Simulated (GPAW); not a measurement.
Runs of GPAW 26.7.0 on Hf. The structure is hexagonal, space group P6_3/mmc (No. 194). The conventional cell has a = 3.197 Å, b = 3.197 Å, c = 5.058 Å, α = 90.00°, β = 90.00°, γ = 120.00°. Hf (site symmetry -6m2) has 12 Hf at 3.13 to 3.20 Å as nearest neighbours. 

| task | level | potentials or basis | cell | smearing | smearing order | band path | band points | eigensolver | optimizer | gap on the mesh (eV) | pressure (GPa) | relaxed volume (Å³/atom) |
| --- | --- | --- | --- | --- | --- | --- | --- | --- | --- | --- | --- | --- |
| single point | PBE+D4 | GPAW PAW data sets (gpaw-data 1.2.1), pw | as given | methfessel-paxton 0.1 eV | 1 | - | - | - | - | none | (b) | - |
| band structure | LDA | the program's PAW data sets (release 1.2.1) made for this functional, pw | as given | fermi-dirac 0.05 eV | - | GMKGALHA,LM,KH | 100 | - | - | - | -7.5 | - |
| single point | PBE | GPAW PAW data sets (gpaw-data 1.2.1), pw | as given | gaussian 0.027 eV | - | - | - | - | - | none | 0.9 | - |
| relaxation of cell and atoms | BLYP+D4 | PAW data sets generated in the run's folder for this functional, pw | relaxed | fermi-dirac 0.05 eV | - | - | - | davidson | BFGS | none | 0.0 | 22.54 |
| single point | PBE | GPAW PAW data sets (gpaw-data 1.2.1), pw | as given | gaussian 0.011 eV | - | - | - | - | - | none | 0.9 | - |
| single point | LDA | the program's PAW data sets (release 1.2.1) made for this functional, pw | as given | gaussian 0.02 eV | - | - | - | - | - | none | -7.7 | - |
| relaxation of cell and atoms | PBE | GPAW PAW data sets (gpaw-data 1.2.1), pw | relaxed | fermi-dirac 0.05 eV | - | - | - | - | LBFGS | none | 0.0 | 22.57 |
| single point | RPBE | the program's PAW data sets (release 1.2.1) made for this functional, pw | as given | gaussian 0.02 eV | - | - | - | - | - | none | (a) | - |

Alike in all rows: no spin polarisation; k mesh 10 × 10 × 5; cutoff (eV) 600.

Q: Estimate the missing entries.

A: (a) 3.8; (b) -0.7.

Caveats: pairwise dispersion overbinds metals, which lowers pressure and volume (some runs); the real-space grid changes only in steps as the cell moves (some runs); this smearing can pin the Fermi level at a band edge (some runs); spin-orbit coupling is left out, which moves the levels of the heavy elements (some runs).

A k mesh can miss the band edges, and the runs leave out spin-orbit coupling on Hf.

A gap of «none» marks a metal or a gap under the smearing width.

Wall time of the runs with 2 atoms in the input: LDA single point, 31 s; PBE+D4 single point, 32 s; PBE single point (2 runs), 31 to 33 s each; RPBE single point, 34 s; LDA band structure, 68 s; BLYP+D4 cell relaxation, 1.7 min; PBE cell relaxation, 2 min. They ran on one thread of Arm Neoverse V1. The times give a sense of scale, and aren't a controlled comparison. The hosts were shared with other jobs, which can slow a run.
